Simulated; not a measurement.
Here is a calculation.

input.yaml

```yaml
crystal:
  lattice:
    - [0.0, 3.04, 3.04]
    - [3.04, 0.0, 3.04]
    - [3.04, 3.04, 0.0]
  atoms:
    - { symbol: Te, position: [0.0, 0.0, 0.0] }
    - { symbol: "Y", position: [0.5, 0.5, 0.5] }
hamiltonian:
  xc: pbe
  pseudopotentials: { kind: paw }
kpoints:
  mp_grid: { grid: [8, 8, 8] }
scf:
  occupations: { method: fermi_dirac, width: 0.05 }
output:
  forces: true
  stress: true
  eigenvalues: true
```

Potentials or basis: built-in PAW.

The run is started by

```bash
$ dft run input.yaml --threads 2 --pin off --max-ram 5120MiB --backend cpu --events-out ev --progress --plain --runs-dir out
```

(1) Estimate the band gap on the k mesh.

(2) Predict the pressure.

## Answers

(1) none (metal or under the smearing width).

(2) 3.0 GPa.

Run time: the PBE single point behind this (2 atoms in its input) needed 1.5 s of wall time on 2 threads of Arm Neoverse V2, with a peak memory of 0.33 GiB. The host was shared with other jobs. The program was a development build.
